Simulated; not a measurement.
## Gradients around a point defect in ZnS with potassium replacing Zn

Defect: potassium replacing Zn, cell charge -1, 54 atoms; a supercell of ZnS (zinc blende type, F-43m) built from a structure deposited in the COD, with the ions relaxed around the defect (PBE).

Space group F-43m (No. 216); a = 16.2120 Å.

| site | Wyckoff | site symmetry | x | y | z |
| --- | --- | --- | --- | --- | --- |
| K | 4a | -43m | 0.5000 | 0.0000 | 0.5000 |
| Zn2 | 48h | ..m | 0.6683 | 0.0006 | 0.6683 |
| Zn5 | 16e | .3m | 0.8335 | 0.8335 | 0.6665 |
| Zn9 | 16e | .3m | 0.1671 | 0.6671 | 0.8329 |
| Zn15 | 24f | 2.mm | 0.0000 | 0.6673 | 0.0000 |
| S28 | 16e | .3m | 0.4031 | 0.0969 | 0.4031 |
| S30 | 24g | 2.mm | 0.7500 | 0.0834 | 0.7500 |
| S32 | 48h | ..m | 0.7498 | 0.9164 | 0.5836 |
| S41 | 4d | -43m | 0.7500 | 0.7500 | 0.7500 |
| S45 | 16e | .3m | 0.0834 | 0.5834 | 0.9166 |

One atom of each set is listed; the run and its k-mesh use a cell of 54 atoms with edges of 11.46, 11.46, 11.46 Å.

Level of theory: DFT, PBE, plane waves and PAW, scalar-relativistic, 420 eV cutoff, Γ-centred 2×2×2 k-points, Fermi–Dirac smearing 0.01 eV, cell charge -1.

C_Q = eQV_zz/h, which is 24.18 MHz for Q = 1 b and V_zz = 10²¹ V/m²; η = (V_xx − V_yy)/V_zz.

Moments used: Q(39K) = 60.30 mb; Q(33S) = -69.40 mb; Q(67Zn) = 122.0 mb.

Problem. What gradients do the nuclei at and around the defect feel?

Solution. The run is not spin-polarised.

```
site  atoms alike  distance (Å)  to the next image (Å)  V_zz (10²¹ V/m²)     η  C_Q (MHz)
   K            1          0.00                  11.46              0.00     –          0
 S28            4          2.72                   9.37            -13.26  0.00       22.2
 Zn2           12          3.86                   7.61              2.14  0.78       6.31
 S32           12          4.48                   7.99              0.37  0.18     -0.618
Zn15            6          5.39                   8.55             -0.21  0.75     -0.622
 S30            6          5.89                   5.89             -2.94  0.07       4.94
 Zn9            4          6.62                   6.62              0.70  0.00       2.06
 S41            1          7.02                   7.02              0.00     –          0
```

The nearest sites are listed, then the nearest (where missing) and the farthest of each element: 8 of 10 sites, with |V_zz| up to 0.38 on the others.

In the pure host every site is cubic and has no gradient, so all of these come from the defect and its images.

The impurity has 4 S at 2.72 Å.

The defect repeats with the cell of 54 atoms, so it feels its images. S30, Zn9 and S41 lie about as near to a second image as to the first, so V_zz and η there (zeros too) aren't those beside a lone defect. The relaxation keeps the site symmetry -43m of the start, so the impurity can't leave its site; a start off the site could end lower. A uniform background compensates the cell's charge.

Run time: the run behind this (54 atoms in its input) needed 94 s of wall time on 4 threads of Arm Neoverse V1, with a peak memory of 4.9 GiB. Launch command: `dft run input.yaml --threads 4 --pin off --max-ram 8192MiB --backend cpu --events-out ev --progress --plain --runs-dir out`. The machine was shared, so the time is rough. The program was a development build.
